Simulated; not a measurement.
BaGaSi:

```
Ba Ga Si
1.0
     4.23780    0.00000    0.00000
    -2.11890    3.67004    0.00000
     0.00000    0.00000    5.18214
Ba Ga Si
1 1 1
Direct
  0.00000 0.00000 0.00000
  0.33333 0.66667 0.50000
  0.66667 0.33333 0.50000
```

The cell comes from a database or a generator and needn't be the stable form of this composition.

- Program: an electronic-structure code
- Task: single point
- Functional: PBE
- Potentials or basis: built-in PAW
- Cutoff: 420 eV (not typed: the program's choice for these potentials)
- k mesh: 7 × 7 × 5
- Occupations: fermi-dirac, width 0.05 eV
- Spin: no spin polarisation

On this cell: pressure 0.4 GPa; largest force under 0.003 eV/Å; band gap on the k mesh none (metal or under the smearing width).

The same run follows on a disturbed copy (atoms moved at random, drawn with an rms of 0.05 Å):

```
Ba Ga Si
1.0
     4.23780    0.00000    0.00000
    -2.11890    3.67004    0.00000
     0.00000    0.00000    5.18214
Ba Ga Si
1 1 1
Direct
  0.00696 0.01512 0.01073
  0.34199 0.67088 0.49504
  0.66771 0.33534 0.50255
```

Q: What changes?

A: The energy (extrapolated to zero smearing) moves by +4.1 meV/atom; pressure 0.5 GPa; largest force 0.274 eV/Å; band gap on the k mesh none (metal or under the smearing width).

Forces on the atoms (eV/Å):
```
Ba   0.040 -0.107 -0.201
Ga  -0.258 -0.008  0.093
Si   0.217  0.115  0.107
```

Stress tensor (GPa, compression positive):
```
 0.75 -0.27 -0.01
-0.27  1.00  0.07
-0.01  0.07 -0.31
```

Run times: of two timed runs behind this (PBE single point; inputs of 3 atoms), the shorter took 2.3 s of wall time and the longer 11 s, on 2 threads of Arm Neoverse V1. Launch command: `dft run input.yaml --threads 2 --pin off --max-ram 5120MiB --backend cpu --events-out ev --progress --plain --runs-dir out`. The hosts were shared, so the times are rough. The program was a development build.
